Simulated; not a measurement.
How the functional moves the response of BaZn (Pm-3m) (PBEsol, r²SCAN)

```xyz
2
Lattice="3.9922 0.0000 0.0000 0.0000 3.9922 0.0000 0.0000 0.0000 3.9922" Properties=species:S:1:pos:R:3 pbc="T T T"
Ba    0.0000    0.0000    0.0000
Zn    1.9961    1.9961    1.9961
```

This cell (31.81 Å³ an atom) was relaxed by PAW under PBEsol, and each functional gets its own cell relaxed so. Quantity: elastic moduli (Hill averages, relaxed ions; θ_D from sound speeds over directions). The structure is a database entry and needn't be the stable phase.

Runs: (1) PBEsol, all-electron LAPW, scalar-relativistic; k mesh 12×12×12, strains of ±0.003, Fermi-Dirac smearing of 0.080 eV, basis error target 1 meV/atom. (2) r²SCAN, all-electron LAPW, scalar-relativistic; k mesh 10×10×10, strains of ±0.005, Fermi-Dirac smearing of 0.100 eV, basis error target 1 meV/atom.

Under PBEsol: B = 24.5 GPa, G = 15.9 GPa, C11 = 39.6 GPa, C44 = 19.9 GPa, ν = 0.233, θ_D = 179 K.

**Question.** Which way does r²SCAN move the volume, and by how much?

**Answer.** a = 4.081 Å, 33.97 Å³ an atom: 6.8 % larger.

**Question.** What does r²SCAN give for these quantities?

**Answer.** 

```csv
quantity,PBEsol,r²SCAN,change
B,24.5 GPa,22.6 GPa,-8 %
G,15.9 GPa,16.3 GPa,+2 %
C11,39.6 GPa,41.9 GPa,+6 %
C44,19.9 GPa,17.6 GPa,-12 %
ν,0.233,0.210,-10 %
θ_D,179 K,184 K,+3 %
```

Keep in mind: responses of metals move with mesh and smearing.

Wall times with 2 atoms in the input: PBEsol elastic-constant run, 79 s on one thread of AMD EPYC 9R45 (Zen 5); r2SCAN elastic-constant run, 3.7 min on one thread of Arm Neoverse V1. Launch command of the longer: `dft run input.yaml --threads 1 --pin off --max-ram 2560MiB --backend cpu --events-out ev --progress --plain --runs-dir out`. Each time covers all that its run computed. The hosts were shared with other jobs. The program was a development build.
